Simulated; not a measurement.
**How much do the gradients of Na2S with Cu replacing Na depend on the method?**

Cell: a supercell of Na2S (antifluorite type, Fm-3m) built from a computed structure from the Materials Project (it need not be an observed phase), with the ions relaxed around the defect (PBE).

```cif
data_Na15CuS8
_symmetry_space_group_name_H-M 'F-43m'
_symmetry_Int_Tables_number 216
_cell_length_a 12.9966
_cell_length_b 12.9966
_cell_length_c 12.9966
_cell_angle_alpha 90.000
_cell_angle_beta 90.000
_cell_angle_gamma 90.000
loop_
_atom_site_label
_atom_site_type_symbol
_atom_site_symmetry_multiplicity
_atom_site_Wyckoff_symbol
_atom_site_fract_x
_atom_site_fract_y
_atom_site_fract_z
Cu Cu 4 a 0.5000 0.0000 0.5000
Na2 Na 24 g 0.7500 0.9975 0.7500
Na8 Na 4 b 0.0000 0.5000 0.0000
Na9 Na 4 d 0.7500 0.7500 0.7500
Na10 Na 24 f 0.0000 0.7532 0.0000
Na16 Na 4 c 0.2500 0.2500 0.2500
S17 S 16 e 0.3814 0.1186 0.3814
S20 S 16 e 0.8752 0.8752 0.6248
```

One atom of each set is listed; the run and its k-mesh use a cell of 24 atoms with edges of 9.19, 9.19, 9.19 Å.

First run. Method: Kohn–Sham DFT, PBE, plane waves and PAW, scalar-relativistic, 420 eV cutoff, Γ-centred 3×3×3 k-points, Fermi–Dirac smearing 0.01 eV.

```json
{"site": "Cu", "V_zz (10²¹ V/m²)": "0.00", "η": "–"}
{"site": "Na2", "V_zz (10²¹ V/m²)": "-0.26", "η": "0.35"}
{"site": "Na10", "V_zz (10²¹ V/m²)": "-0.29", "η": "0.85"}
{"site": "S17", "V_zz (10²¹ V/m²)": "5.63", "η": "0.00"}
{"site": "S20", "V_zz (10²¹ V/m²)": "-0.096", "η": "0.00"}
```

Second run. The same atoms and settings, except that the functional is r2SCAN and the cutoff is 500 eV.

**Question.** What does the second run give?

**Answer.** 

```csv
site,V_zz,η,change of V_zz
Cu,0.00,–,0.00
Na2,-0.26,0.39,0.00
Na10,-0.27,0.95,+0.02
S17,5.25,0.00,-0.38
S20,-0.094,0.00,0.00
```

The largest change of V_zz is on S17, from 5.63 to 5.25. In per cent, |V_zz| changes by -7 on S (all sites that start above 0.5). Other sites without a gradient aren't listed.

The defect repeats with the cell of 24 atoms, so it feels its images: sites between two images don't show the values beside a lone defect, and zeros or small values of η there can come from the images' arrangement. The relaxation keeps the site symmetry -43m of the start, so the impurity can't leave its site; a start off the site could end lower.

Time and hardware: of two timed runs behind this (inputs of 24 atoms), the shorter took 90 s of wall time and the longer 1.7 min, on one thread of Arm Neoverse V1. Launch command: `dft run input.yaml --threads 1 --pin off --max-ram 3072MiB --backend cpu --events-out ev --progress --plain --runs-dir out`. The hosts were shared, so the times are rough. The program was a development build.
